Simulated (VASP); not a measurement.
A run of VASP 6.6.1 is set up as follows.

File INCAR:

```
PREC = Accurate
ENCUT = 600
EDIFF = 1E-6
ISMEAR = -1
SIGMA = 0.05
LREAL = False
LASPH = True
NELM = 60
ALGO = Normal
ISIF = 3
LWAVE = False
LCHARG = False
GGA = PS
LUSE_VDW = True
IVDW_NL = 2
BPARAM = 20.0
CPARAM = 0.0093
IBRION = 2
NSW = 60
EDIFFG = -0.02
```

The input KPOINTS:

```
regular mesh
0
Gamma
  7 7 7
```

Contents of POSCAR:

```
AgI
1.0
    0.0000000000      3.2365000000      3.2365000000
    3.2365000000      0.0000000000      3.2365000000
    3.2365000000      3.2365000000      0.0000000000
I Ag
1 1
Direct
    0.7500000000      0.7500000000      0.7500000000
    0.0000000000      0.0000000000      0.0000000000
```

Potentials or basis: VASP PAW PBE potentials, release 64 (I, Ag).

Command:

```bash
$ cat potpaw_PBE.64/I/POTCAR potpaw_PBE.64/Ag/POTCAR > POTCAR
$ mpirun -np 1 vasp_std > vasp.out
```

**Question.** Predict the relaxed volume.

**Answer.** 33.11 Å³/atom.

**Question.** What does it give for the band gap on the k mesh?

**Answer.** 1.17 eV, direct.

**Question.** What does it give for the space group after relaxing (to 0.05 Å)?

**Answer.** F-43m (No. 216).

**Question.** What does it give for the relaxed cell?

**Answer.** a = 4.541 Å, b = 4.541 Å, c = 4.541 Å, α = 60.00°, β = 60.00°, γ = 60.00°.

The path:
| step | energy change (eV) | largest force (eV/Å) | pressure (GPa) | volume (Å³) |
| --- | --- | --- | --- | --- |
| 1 | 0.0000 | 0.0000 | -0.77 | 67.80 |
| 2 | -0.0037 | 0.0000 | 0.05 | 66.22 |

Caveat: the PAW data sets were made with another functional, which shifts forces and pressure a little; spin-orbit coupling is left out, which moves the levels of the heavy elements. PBEsol gaps usually lie below the measured ones, often by a third to a half.

The VASP run behind this (2 atoms in its input) took 2.2 min of wall time on one MPI rank of Intel Xeon 6975P-C (Granite Rapids). The host was shared with other jobs.
